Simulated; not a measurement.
Density of states of Nb₂O₅ (C2/m, a = 12.868 Å, b = 3.820 Å, c = 3.958 Å, α = 90.00°, β = 90.66°, γ = 90.00°), in states per eV and primitive cell, averaged over bins of 0.3 eV. All numbers below come from an electronic-structure code, DFT PBEsol, scalar-relativistic, plane waves, PAW.

Cutoff 420 eV; k points 8×8×8 on the computed 7-atom cell (Γ-centred); Gaussian smearing, width 0.02 eV; no spin polarisation.

The cell is relaxed at this level. The states (both spins) are summed by tetrahedra on a 12×12×12 mesh at the self-consistent density. Energies are bin centres; the table starts no lower than −8 eV and ends at 6 eV, or lower where the solved bands end.

The gap is 2.17 eV at this level, with the zero inside it.

```
E − E_F (eV) total O 2p Nb 4d O 2s Nb 5s
       -6.60   4.79  3.05   1.50  0.02   0.14
       -6.30   3.59  2.29   1.14  0.03   0.07
       -6.00   6.24  4.00   1.96  0.05   0.10
       -5.70   5.14  3.38   1.52  0.05   0.08
       -5.40   4.26  2.84   1.20  0.05   0.08
       -5.10   4.30  2.96   1.11  0.06   0.07
       -4.80   4.53  3.21   1.10  0.06   0.06
       -4.50   5.26  3.81   1.22  0.06   0.05
       -4.20   5.56  4.12   1.22  0.06   0.04
       -3.90   5.89  4.54   1.12  0.06   0.04
       -3.60   6.98  5.58   1.14  0.06   0.04
       -3.30   5.59  4.49   0.86  0.07   0.04
       -3.00   6.66  5.57   0.84  0.06   0.04
       -2.70   8.32  7.40   0.67  0.04   0.03
       -2.40   4.62  4.17   0.30  0.03   0.01
       -2.10   7.65  7.21   0.23  0.04   0.01
       -1.80   4.94  4.73   0.11  0.02   0.01
       -1.50   3.34  3.24   0.06  0.01   0.00
       -1.20   2.35  2.30   0.03  0.00   0.00
       -0.90   0.00  0.00   0.00  0.00   0.00
       -0.60   0.00  0.00   0.00  0.00   0.00
       -0.30   0.00  0.00   0.00  0.00   0.00
        0.00   0.00  0.00   0.00  0.00   0.00
        0.30   0.00  0.00   0.00  0.00   0.00
        0.60   0.00  0.00   0.00  0.00   0.00
        0.90   0.00  0.00   0.00  0.00   0.00
        1.20   0.12  0.01   0.11  0.00   0.00
        1.50   1.14  0.14   0.98  0.00   0.00
        1.80   5.06  0.65   4.16  0.08   0.05
        2.10   2.56  0.44   2.03  0.03   0.01
        2.40   1.99  0.43   1.49  0.02   0.01
        2.70   2.62  0.60   1.88  0.05   0.02
        3.00   3.85  0.94   2.64  0.09   0.04
        3.30   5.48  1.45   3.64  0.11   0.05
        3.60   5.37  1.62   3.42  0.07   0.04
        3.90   5.12  1.62   3.12  0.06   0.05
        4.20   3.81  1.22   2.23  0.05   0.03
        4.50   2.57  0.83   1.38  0.06   0.04
        4.80   2.16  0.47   1.22  0.20   0.08
        5.10   2.24  0.36   1.32  0.29   0.11
        5.40   2.04  0.35   1.12  0.26   0.16
        5.70   1.72  0.29   0.86  0.23   0.21
```

The columns after the total are the main Löwdin projections on the occupied valence shells of the potentials; 2 others are left out. The rest of the total lies in those, in shells that are empty in the free atom, which aren't projected, and between the atoms.

Whether Nb2O5 exists in this form wasn't checked.

Cost: 1 run of about 1.5 core-minutes, on AMD EPYC 9R45 (Zen 5) (shared hosts).